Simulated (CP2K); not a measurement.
SrNbO3 under changes of volume

One of the cells (13.481 Å³/atom); the others are scaled copies at fixed shape and fractional positions:

```
Nb Sr O
1.0
     4.06969    0.00000    0.00000
     0.00000    4.06969    0.00000
     0.00000    0.00000    4.06969
Nb Sr O
1 1 3
Direct
  0.00000 0.00000 0.00000
  0.50000 0.50000 0.50000
  0.50000 0.00000 0.00000
  0.00000 0.00000 0.50000
  0.00000 0.50000 0.00000
```

The cell comes from a database or a generator and needn't be the stable form of this composition.

- Program: CP2K 2026.2
- Functional: LDA
- Potentials or basis: GTH_POTENTIALS Nb GTH-PADE-q13, Sr GTH-PADE-q10, O GTH-PADE-q6; TZVP-MOLOPT-PBE-GTH basis
- Density cutoff: 8163 eV
- k mesh: 7 × 7 × 7
- Occupations: fermi-dirac, width 0.05 eV
- Spin: no spin polarisation

```csv
volume (Å³/atom),energy over the lowest point (meV/atom),pressure (GPa)
12.672,?,?
12.942,0.00,-2.0
13.211,6.59,-5.8
13.481,19.22,-9.2
13.750,37.40,-12.2
14.020,60.29,-14.9
14.290,87.48,-17.3
```

Question: What does the run at 12.672 Å³/atom give?

Answer: Energy over the lowest point 0.19 meV/atom; pressure 2.3 GPa.

Worked out: A Birch-Murnaghan fit of order 3 (a polynomial in V^(-2/3)) to the other rows has its minimum at 12.82 Å³/atom, just outside them, with B0 = V·E''(V) = 208 GPa and B' = 4.9. It gives 0.40 meV/atom at 12.672 Å³/atom, against the run's 0.19, and -dE/dV = 2.5 GPa, against 2.3.

Energies are extrapolated to zero smearing.

Caveats: the basis of atomic orbitals isn't converged, which shifts pressures, moduli and gaps; an odd number of electrons without spin polarisation forces a metal; a magnetic or distorted state may lie lower.

Time and hardware: 7 timed runs behind this (LDA single point; inputs of 5 atoms) took 26 to 45 s of wall time each (median 29 s), on 2 MPI ranks of Arm Neoverse V2. Launch command: `OMP_NUM_THREADS=1 mpirun -n 2 cp2k.psmp -i srnbo3_eos.inp -o srnbo3_eos.out`. The hosts were shared, so the times are rough.
